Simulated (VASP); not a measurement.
# MoP (P-6m2) in VASP: a series of runs, part 3 of 3

VASP 6.6.1. Earlier steps stand in the parts before.

### 5 Single point, PBE

run.py reads:

```python
from ase.calculators.vasp import Vasp
from ase.dft.bandgap import bandgap
from ase.io import read

atoms = read('POSCAR')
calc = Vasp(
    directory='calc',
    xc='pbe',
    pp='PBE',
    setups='recommended',
    prec='Accurate',
    encut=520,
    ediff=1e-07,
    ismear=0,
    sigma=0.02,
    lreal=False,
    lasph=True,
    nelm=80,
    algo='Normal',
    isif=2,
    lwave=False,
    lcharg=False,
    kpts=[10, 10, 8],
    gamma=True,
)
atoms.calc = calc

print('energy (eV):', atoms.get_potential_energy())
print('free energy (eV):', atoms.get_potential_energy(force_consistent=True))
print('forces (eV/A):')
print(atoms.get_forces())
print('stress (eV/A^3, Voigt):', atoms.get_stress())
print('Fermi level (eV):', calc.get_fermi_level())
gap, top, bottom = bandgap(calc)
print('band gap (eV):', gap, 'from (spin, k, band)', top, 'to', bottom)
```

POSCAR reads:

```
MoP
1.0
    3.2230000000      0.0000000000      0.0000000000
   -1.6115000000      2.7911998764      0.0000000000
    0.0000000000      0.0000000000      3.1910000000
Mo P
1 1
Direct
    0.0000000000      0.0000000000      0.0000000000
    0.3333333333      0.6666666667      0.5000000000
```

Potentials or basis: VASP PAW PBE potentials, release 64 (Mo_sv, P).

Command:

```console
$ python run.py
```

Standard output:

```text
energy (eV): -17.67380712
free energy (eV): -17.67385319
forces (eV/A):
[[ 0.  0.  0.]
 [-0.  0.  0.]]
stress (eV/A^3, Voigt): [-0.01822931 -0.01822931 -0.01318104  0.         -0.          0.        ]
Fermi level (eV): 11.92697698
band gap (eV): 0.0 from (spin, k, band) (None, None, None) to (None, None, None)
```

OUTCAR:

```text
ENCUT = 520.000000
   EDIFF = 1.00e-07
   GGA = PE
   PREC = Accurate
   ISIF = 2
   ISMEAR = 0
   NELM = 80
   LASPH = .TRUE.
   LREAL = .FALSE.

 ion  position               nearest neighbor table
   1  0.000  0.000  0.000-   2 2.45   2 2.45   2 2.45   2 2.45   2 2.45   2 2.45
   2  0.333  0.667  0.500-   1 2.45   1 2.45   1 2.45   1 2.45   1 2.45   1 2.45

  LATTYP: Found a hexagonal cell.
 ALAT       =     3.2230000000
 C/A-ratio  =     0.9900713621

  Lattice vectors:

 A1 = (   3.2230000000,   0.0000000000,   0.0000000000)
 A2 = (  -1.6115000000,   2.7911998764,   0.0000000000)
 A3 = (   0.0000000000,   0.0000000000,   3.1910000000)

Analysis of symmetry for initial positions (statically):
=====================================================================
 Subroutine PRICEL returns:
 Original cell was already a primitive cell.

 Routine SETGRP: Setting up the symmetry group for a
 hexagonal supercell.

 Subroutine GETGRP returns: Found 12 space group operations
 (whereof 12 operations were pure point group operations)
 out of a pool of 24 trial point group operations.

The static configuration has the point symmetry D_3h.
[... 202 lines left out ...]
      5      -2.0075      2.00000
      6       7.7409      2.00000
      7       8.6216      2.00000
      8       8.6216      2.00000
      9      11.2112      2.00000
     10      12.1937      0.00000
     11      12.1937      0.00000
     12      16.0502      0.00000
     13      16.0502      0.00000
[... 610 lines left out ...]
  band No.  band energies     occupation
      1     -49.2326      2.00000
      2     -23.5232      2.00000
      3     -23.4797      2.00000
      4     -23.3346      2.00000
      5       0.7602      2.00000
      6       5.6975      2.00000
      7       6.8672      2.00000
      8       7.6256      2.00000
      9      10.0409      2.00000
     10      12.8728      0.00000
     11      13.7783      0.00000
     12      14.7491      0.00000
     13      16.3379      0.00000

 [... further k-points ...]

------------------------ aborting loop because EDIFF is reached ----------------------------------------

  FORCE on cell =-STRESS in cart. coord.  units (eV):
  Direction    XX          YY          ZZ          XY          YZ          ZX
  --------------------------------------------------------------------------------------
  -------------------------------------------------------------------------------------
  Total        0.5232967      0.5232967      0.3783795      0.0000000      0.0000000      0.0000000
  in kB       29.2065669     29.2065669     21.1183579      0.0000000      0.0000000      0.0000000
  external PRESSURE =      26.5104972 kB  Pullay stress =       0.0000000 kB

 VOLUME and BASIS-vectors are now :
 -----------------------------------------------------------------------------
  energy-cutoff  :      520.00
  volume of cell :       28.71
      direct lattice vectors                 reciprocal lattice vectors
     3.223000000  0.000000000  0.000000000     0.310269935  0.179134430  0.000000000
    -1.611500000  2.791199876  0.000000000     0.000000000  0.358268861  0.000000000
     0.000000000  0.000000000  3.191000000     0.000000000  0.000000000  0.313381385

 POSITION                                       TOTAL-FORCE (eV/Angst)
 -----------------------------------------------------------------------------------
      0.00000      0.00000      0.00000         0.000000      0.000000      0.000000
     -0.00000      1.86080      1.59550        -0.000000      0.000000      0.000000
 -----------------------------------------------------------------------------------
    total drift:                                0.000000     -0.000000      0.000000

  FREE ENERGIE OF THE ION-ELECTRON SYSTEM (eV)
  ---------------------------------------------------
  free  energy   TOTEN  =       -17.6738531857 eV

  energy  without entropy=      -17.6737610587  energy(sigma->0) =      -17.67380712
```

INCAR:

```text
ENCUT = 520.000000
SIGMA = 0.020000
EDIFF = 1.00e-07
ALGO = Normal
GGA = PE
PREC = Accurate
ISIF = 2
ISMEAR = 0
NELM = 80
LASPH = .TRUE.
LCHARG = .FALSE.
LWAVE = .FALSE.
LREAL = .FALSE.
```

What came out:

```
Free energy            : -17.6739 eV
Pressure               : 2.7 GPa
Band gap on the k mesh : none (metal or under the smearing width)
```

Stress tensor (GPa, compression positive):
```
2.92 0.00 0.00
0.00 2.92 0.00
0.00 0.00 2.11
```

Levels at points of the mesh, in eV from the Fermi level:
```
           k point  band 8  band 9  band 10  band 11  band 12  band 13
(0.00, 0.00, 0.00)   -3.31   -0.72     0.27     0.27     4.12     4.12
(0.50, 0.00, 0.00)   -3.74   -1.28    -0.43     1.72     2.36     4.64
(0.00, 0.00, 0.50)   -2.73   -1.68    -1.68     1.33     2.93     2.93
(0.50, 0.00, 0.50)   -4.44   -1.04     1.44     1.84     3.55     5.07
```

### 6 Relaxation of cell and atoms, LDA+U

run.py reads:

```python
from ase.calculators.vasp import Vasp
from ase.filters import FrechetCellFilter
from ase.io import read
from ase.optimize import BFGS

atoms = read('POSCAR')
calc = Vasp(
    directory='calc',
    xc='lda',
    pp='LDA',
    setups='minimal',
    pp_version='54',
    prec='Accurate',
    encut=580,
    ediff=1e-06,
    ismear=0,
    sigma=0.05,
    lreal=False,
    lasph=True,
    nelm=100,
    algo='Normal',
    isif=2,
    lwave=False,
    lcharg=False,
    lmaxmix=4,
    ldautype=2,
    ldauprint=1,
    ldau_luj={'Mo': {'L': 2, 'U': 1, 'J': 0}},
    kpts=[10, 10, 8],
    gamma=True,
)
atoms.calc = calc
opt = BFGS(FrechetCellFilter(atoms), trajectory='relax.traj')
converged = opt.run(fmax=0.01, steps=40)
print('converged:', converged)

print('energy (eV):', atoms.get_potential_energy())
print('free energy (eV):', atoms.get_potential_energy(force_consistent=True))
print('forces (eV/A):')
print(atoms.get_forces())
print('stress (eV/A^3, Voigt):', atoms.get_stress())
print('Fermi level (eV):', calc.get_fermi_level())
print('cell (A, degrees):', atoms.cell.cellpar())
print('volume (A^3):', atoms.get_volume())
print('scaled positions:')
print(atoms.get_scaled_positions())
```

POSCAR is that of step 5.

Potentials or basis: VASP PAW LDA potentials, release 54 (Mo, P).

Command:

```console
$ python run.py
```

Results (log left out):

```
Free energy                            : -18.5649 eV
Relaxed volume                         : 13.98 Å³/atom
Relaxed cell                           : a = 3.195 Å, b = 3.195 Å, c = 3.163 Å, α = 90.00°, β = 90.00°, γ = 120.00°
Space group after relaxing (to 0.05 Å) : P-6m2 (No. 187)
Energy gained by relaxing              : 7.7 meV/atom
Ionic steps                            : 6
Pressure after relaxing                : -0.1 GPa
Band gap on the k mesh                 : none (metal or under the smearing width)
```

The path:
| step | energy change (eV) | largest force (eV/Å) | pressure (GPa) | volume (Å³) |
| --- | --- | --- | --- | --- |
| 1 | 0.0000 | 0.0000 | -6.47 | 28.71 |
| 2 | -0.0111 | 0.0000 | -3.51 | 28.35 |
| 3 | -0.0154 | 0.0000 | 0.09 | 27.95 |
| 4 | -0.0154 | 0.0000 | -0.02 | 27.96 |
| 5 | -0.0155 | 0.0000 | -0.10 | 27.96 |
| 6 | -0.0155 | 0.0000 | -0.05 | 27.96 |

Final structure:
```
Mo P
1.0
     3.19459    0.00000    0.00000
    -1.59730    2.76660    0.00000
     0.00000    0.00000    3.16307
Mo P
1 1
Direct
  0.00000 0.00000 0.00000
  0.33333 0.66667 0.50000
```

Levels at points of the mesh, in eV from the Fermi level:
| k point | band 4 | band 5 | band 6 | band 7 | band 8 | band 9 |
| --- | --- | --- | --- | --- | --- | --- |
| (0.00, 0.00, 0.00) | -3.34 | -0.58 | 0.27 | 0.27 | 4.37 | 4.37 |
| (0.50, 0.00, 0.00) | -3.82 | -1.18 | -0.46 | 1.83 | 2.53 | 4.90 |
| (0.00, 0.00, 0.50) | -2.78 | -1.70 | -1.70 | 1.48 | 3.14 | 3.14 |
| (0.50, 0.00, 0.50) | -4.53 | -1.03 | 1.54 | 2.01 | 3.78 | 5.26 |

Eigenvalues of the final occupation matrices:
```csv
site,spin,trace,eigenvalues
site 1 d,1,2.34,0.36 0.46 0.46 0.53 0.53
site 1 d,2,2.34,0.36 0.46 0.46 0.53 0.53
```

Caveat: U without spin polarisation on a metal has little footing; the U is typed as a test and isn't derived for this compound. LDA usually gives volumes a few per cent too small.

### 7 Overview

```tsv
task	level	potentials or basis	spin	U	cell	k mesh	cutoff (eV)	smearing	further INCAR settings	LDAUTYPE	hund's J	optimiser	gap on the mesh (eV)	pressure (GPa)	largest force (eV/Å)
electrostatic potential	PW91+D4	VASP PAW PBE potentials, release 54 (Mo_sv, P)	SOC, no magnetisation	-	atoms moved at random, drawn with an rms of 0.15 Å	7 × 7 × 6	520	gaussian 0.05 eV	ALGO = Fast; EDIFF = 1e-07	-	-	-	-	5.9	3.64
single point	PBE+ULG+U	VASP PAW PBE potentials, release 64 (Mo, P)	SOC, no magnetisation	Mo d U = 5 eV, J = 0.9 eV	cell strained at random at fixed volume	7 × 7 × 6	500	gaussian 0.05 eV	ALGO = Fast; EDIFF = 1e-07	1	0.9	-	-	1.9	0.04
single point	PBE	VASP PAW PBE potentials, release 64 (Mo_sv, P)	off	-	as given	10 × 10 × 8	520	gaussian 0.02 eV	ALGO = Normal; EDIFF = 1.00e-07	-	-	-	none	2.7	-
relaxation of cell and atoms	LDA+U	VASP PAW LDA potentials, release 54 (Mo, P)	off	Mo d U = 1 eV	relaxed	10 × 10 × 8	580	gaussian 0.05 eV	ALGO = Normal; EDIFF = 1.00e-06	-	-	BFGS	none	-0.1	-
```

Caveats: the U is typed as a test and isn't derived for this compound (some runs); the PAW data sets were made with another functional, which shifts forces and pressure a little (some runs); U without spin polarisation on a metal has little footing (some runs).

Total energies depend on the potentials used, so only differences within one code and one set of settings carry meaning.
